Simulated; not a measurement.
Sensitivity of the gradients in SiH10O4F6 to the input

This input was run with an electronic-structure code:

```yaml
crystal:
  lattice:
    - [5.9369796058, 0.0, 0.0]
    - [0.0, 9.80075754, 0.0]
    - [-1.6106078439, 0.0, 6.2417771592]
  atoms:
    - { symbol: Si, position: [0.0, 0.5, 0.5] }
    - { symbol: Si, position: [0.0, 0.0, 0.0] }
    - { symbol: H, position: [0.78699529, 0.62264176, 0.08647028] }
    - { symbol: H, position: [0.21300471, 0.12264176, 0.41352972] }
    - { symbol: H, position: [0.21300471, 0.37735824, 0.91352972] }
    - { symbol: H, position: [0.78699529, 0.87735824, 0.58647028] }
    - { symbol: H, position: [0.82811946, 0.61787293, 0.84967439] }
    - { symbol: H, position: [0.17188054, 0.11787293, 0.65032561] }
    - { symbol: H, position: [0.17188054, 0.38212707, 0.15032561] }
    - { symbol: H, position: [0.82811946, 0.88212707, 0.34967439] }
    - { symbol: H, position: [0.56711531, 0.69418592, 0.87160848] }
    - { symbol: H, position: [0.43288469, 0.19418592, 0.62839152] }
    - { symbol: H, position: [0.43288469, 0.30581408, 0.12839152] }
    - { symbol: H, position: [0.56711531, 0.80581408, 0.37160848] }
    - { symbol: H, position: [0.25658688, 0.72506266, 0.7626644] }
    - { symbol: H, position: [0.74341312, 0.22506266, 0.7373356] }
    - { symbol: H, position: [0.74341312, 0.27493734, 0.2373356] }
    - { symbol: H, position: [0.25658688, 0.77493734, 0.2626644] }
    - { symbol: H, position: [0.38987713, 0.85652281, 0.87026341] }
    - { symbol: H, position: [0.61012287, 0.35652281, 0.62973659] }
    - { symbol: H, position: [0.61012287, 0.14347719, 0.12973659] }
    - { symbol: H, position: [0.38987713, 0.64347719, 0.37026341] }
    - { symbol: O, position: [0.70907443, 0.61420249, 0.9322004] }
    - { symbol: O, position: [0.29092557, 0.11420249, 0.5677996] }
    - { symbol: O, position: [0.29092557, 0.38579751, 0.0677996] }
    - { symbol: O, position: [0.70907443, 0.88579751, 0.4322004] }
    - { symbol: O, position: [0.40394223, 0.77487049, 0.78615517] }
    - { symbol: O, position: [0.59605777, 0.27487049, 0.71384483] }
    - { symbol: O, position: [0.59605777, 0.22512951, 0.21384483] }
    - { symbol: O, position: [0.40394223, 0.72512951, 0.28615517] }
    - { symbol: F, position: [0.93640637, 0.63393707, 0.32826862] }
    - { symbol: F, position: [0.06359363, 0.13393707, 0.17173138] }
    - { symbol: F, position: [0.06359363, 0.36606293, 0.67173138] }
    - { symbol: F, position: [0.93640637, 0.86606293, 0.82826862] }
    - { symbol: F, position: [0.71620827, 0.48087161, 0.48848062] }
    - { symbol: F, position: [0.28379173, 0.98087161, 0.01151938] }
    - { symbol: F, position: [0.28379173, 0.51912839, 0.51151938] }
    - { symbol: F, position: [0.71620827, 0.01912839, 0.98848062] }
    - { symbol: F, position: [0.97165454, 0.39069633, 0.28691872] }
    - { symbol: F, position: [0.02834546, 0.89069633, 0.21308128] }
    - { symbol: F, position: [0.02834546, 0.60930367, 0.71308128] }
    - { symbol: F, position: [0.97165454, 0.10930367, 0.78691872] }
kpoints:
  mp_grid: { grid: [4, 3, 4] }
scf:
  occupations: { method: fermi_dirac, width: 0.02 }
hamiltonian:
  xc: pbe
  pseudopotentials: { kind: paw }
output:
  forces: true
  stress: true
  populations: true
  efg:
    quadrupole_moments_barn: { H: 0.00285783, O: -0.02558 }
    contact_densities: true
  write_density: true
  write_potential: true
  elf: true
  volumetric_format: npy
basis:
  xc_grid: 4
```

```sh
dft run input.yaml --threads 1 --pin off --max-ram 2560MiB --backend cpu --events-out ev --progress --plain --runs-dir out
```

It converged. Of its output the block on the nuclei alone is shown, without the SCF iterations, energies, forces and stress (one atom of each set):

```
--- PAW observables at the nuclei: V_zz in 10²¹ V/m², potentials from the cell's mean, atoms counted from 1 ---
  atom   1  Si V_zz =    -1.380536   η = 0.9293   by run symmetry: allowed
            electrostatic potential = -1350.259192 V   contact ρ = 12798.759271 e/Å³
  atom   3  H  V_zz =    +3.111014   η = 0.1252   by run symmetry: allowed   C_q = +0.2150 MHz
            electrostatic potential = -33.058196 V   contact ρ = 2.773388 e/Å³
  atom   7  H  V_zz =    +3.278016   η = 0.1321   by run symmetry: allowed   C_q = +0.2265 MHz
            electrostatic potential = -33.063476 V   contact ρ = 2.815320 e/Å³
  atom  11  H  V_zz =    +0.563042   η = 0.2715   by run symmetry: allowed   C_q = +0.0389 MHz
            electrostatic potential = -32.791684 V   contact ρ = 2.229586 e/Å³
  atom  15  H  V_zz =    +3.549097   η = 0.1044   by run symmetry: allowed   C_q = +0.2452 MHz
            electrostatic potential = -33.443031 V   contact ρ = 2.884648 e/Å³
  atom  19  H  V_zz =    +3.482817   η = 0.1038   by run symmetry: allowed   C_q = +0.2407 MHz
            electrostatic potential = -33.448467 V   contact ρ = 2.848758 e/Å³
  atom  23  O  V_zz =   -13.263880   η = 0.4496   by run symmetry: allowed   C_q = +8.2040 MHz
            electrostatic potential = -614.613523 V   contact ρ = 2153.550424 e/Å³
  atom  27  O  V_zz =   -12.854743   η = 0.6693   by run symmetry: allowed   C_q = +7.9509 MHz
            electrostatic potential = -615.001404 V   contact ρ = 2153.962131 e/Å³
  atom  31  F  V_zz =   +11.701747   η = 0.2547   by run symmetry: allowed
            electrostatic potential = -732.455476 V   contact ρ = 3126.850212 e/Å³
  atom  35  F  V_zz =   +11.656017   η = 0.1230   by run symmetry: allowed
            electrostatic potential = -732.671824 V   contact ρ = 3126.945562 e/Å³
  atom  39  F  V_zz =   +10.804355   η = 0.4796   by run symmetry: allowed
            electrostatic potential = -732.201439 V   contact ρ = 3126.874982 e/Å³
```

(1) Can these gradients be trusted, and how do they compare with a run on standard settings?

Answers

(1) They agree with the standard run. Against the standard input the change is `basis.xc_grid`: not typed → 4. A site carries the number of its first atom; V_zz in 10²¹ V/m².

| site | atom | V_zz standard | η standard | V_zz here | η here |
| --- | --- | --- | --- | --- | --- |
| Si | 1 | -1.38 | 0.93 | -1.38 | 0.93 |
| H3 | 3 | 3.11 | 0.13 | 3.11 | 0.13 |
| H7 | 7 | 3.28 | 0.13 | 3.28 | 0.13 |
| H11 | 11 | 0.56 | 0.27 | 0.56 | 0.27 |
| H15 | 15 | 3.55 | 0.10 | 3.55 | 0.10 |
| H19 | 19 | 3.48 | 0.10 | 3.48 | 0.10 |
| O23 | 23 | -13.26 | 0.45 | -13.26 | 0.45 |
| O27 | 27 | -12.85 | 0.67 | -12.85 | 0.67 |
| F31 | 31 | 11.70 | 0.25 | 11.70 | 0.25 |
| F35 | 35 | 11.66 | 0.12 | 11.66 | 0.12 |
| F39 | 39 | 10.80 | 0.48 | 10.80 | 0.48 |

All printed values agree. SCF iterations: 8 and 8.

On the reference run: The largest force is 0.4 eV/Å, so the atoms aren't at the calculated equilibrium and relaxing them would move these values. The lattice is static: at room temperature water may turn and average the couplings of its hydrogen.

Of two timed runs behind this (inputs of 42 atoms), the shorter took 74 s of wall time and the longer 85 s, on one thread of Intel Xeon Platinum 8259CL (Skylake/Cascade Lake). The hosts were shared, and the program was a development build.
